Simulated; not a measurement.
## Mechanical response of SnP (I4mm)

```yaml
crystal:
  lattice:
    - [-1.89889, 1.89889, 2.94466]
    - [1.89889, -1.89889, 2.94466]
    - [1.89889, 1.89889, -2.94466]
  atoms:
    - { symbol: Sn, position: [0.99387, 0.99387, 0.00000] }
    - { symbol: P, position: [0.43413, 0.43413, 0.00000] }
```

The conventional cell has a = 3.798 Å, b = 3.798 Å, c = 5.889 Å, α = 90.00°, β = 90.00°, γ = 90.00°. Around Sn (atom 1) lie 5 P at 2.59 to 2.71 Å. Around P (atom 2) lie 5 Sn at 2.59 to 2.71 Å.

Level of theory, where no other is named: LDA, all-electron LAPW, scalar-relativistic. k mesh 16×16×16, strains of ±0.003, Fermi-Dirac smearing of 0.100 eV, basis error target 1 meV/atom. The cell was relaxed by PAW under this functional.

The cell is tetragonal and carries a residual pressure of 0.01 GPa at this level. Each strain component that symmetry leaves independent is applied at ±0.003, the ions relax wherever a strain frees them, and the stress (tension positive, GPa) is read. Shears are engineering strains, γ = 2ε.

| strain | size | σxx | σyy | σzz | σyz | σxz | σxy |
| --- | --- | --- | --- | --- | --- | --- | --- |
| xx | -0.003 | -0.5234 | -0.2209 | -0.1168 | 0.0000 | 0.0000 | 0.0000 |
| xx | +0.003 | 0.4956 | 0.1983 | 0.0946 | 0.0000 | 0.0000 | 0.0000 |
| zz | -0.003 | -0.1172 | -0.1172 | -0.2369 | 0.0000 | 0.0000 | 0.0000 |
| zz | +0.003 | 0.0943 | 0.0943 | 0.2194 | 0.0000 | 0.0000 | 0.0000 |
| yz | -0.003 | -0.0091 | -0.0083 | -0.0118 | -0.0811 | 0.0000 | 0.0000 |
| yz | +0.003 | -0.0091 | -0.0083 | -0.0118 | 0.0811 | 0.0000 | 0.0000 |
| xy | -0.003 | -0.0104 | -0.0104 | -0.0126 | 0.0000 | 0.0000 | -0.2502 |
| xy | +0.003 | -0.0104 | -0.0104 | -0.0126 | 0.0000 | 0.0000 | 0.2502 |

A central difference gives one constant, for example C11 ≈ (0.4956 − (-0.5234))/(0.006) = 169.8 GPa; the program then imposes the crystal's symmetry on the whole matrix.

Task: What are the independent elastic constants?

Result: C11 = 169.8, C12 = 69.9, C13 = 35.2, C33 = 76.1, C44 = 27.0, C66 = 83.4 GPa.

Task: Is the crystal stable against homogeneous strain?

Result: The least eigenvalue of the 6×6 matrix is 27.0 GPa, so yes.

Task: What moduli does a random aggregate of grains have?

Result: Voigt and Reuss bounds: B from 62.8 to 77.4 and G from 36.9 to 45.8 GPa; their means are B = 70.1 and G = 41.4 GPa. Then E = 9BG/(3B + G) = 103.7 GPa, ν = (3B − 2G)/(6B + 2G) = 0.253 and B/G = 1.69, on the brittle side of Pugh's 1.75 (a rule of thumb).

Task: With the density of 5.852 g/cm³, how fast does sound travel, and what Debye temperature follows?

Result: 

```csv
direction,slow (m/s),middle (m/s),fast (m/s)
x,2149,3775,5387
y,2149,3775,5387
z,2149,2149,3605
```

The mean of v⁻³ over directions and branches gives v_m = 2837 m/s and θ_D = (ħ/k_B) v_m (6π²n)^(1/3) = 305 K, n being atoms per volume. Young's modulus spans 65 to 185 GPa over directions, and the universal anisotropy index is 1.44.

Task: How far do the constants move if PAW replaces LAPW in the same cell?

Result: 

| constant | LAPW (GPa) | PAW (GPa) | difference |
| --- | --- | --- | --- |
| C11 | 169.8 | 169.9 | 0.1 |
| C12 | 69.9 | 70.0 | 0.1 |
| C13 | 35.2 | 35.3 | 0.1 |
| C33 | 76.1 | 76.0 | -0.1 |
| C44 | 27.0 | 27.0 | 0.0 |
| C66 | 83.4 | 83.5 | 0.1 |

Limits of these numbers: responses of metals move with mesh and smearing; the softest shear constant rests on one k mesh, and a soft shear can herald a distortion on cooling; elastic stability says nothing of phonons or of other phases; the frozen-core PAW files of the compared runs were fitted under PBE, their cores solved anew for this functional.

Run times: of two timed runs behind this (LDA elastic-constant; inputs of 2 atoms), the shorter took 18 min of wall time and the longer 73 min, on one thread of Arm Neoverse V1. Launch command: `dft run input.yaml --threads 1 --pin off --max-ram 2560MiB --backend cpu --events-out ev --progress --plain --runs-dir out`. The hosts were shared with other jobs. The program was a development build.
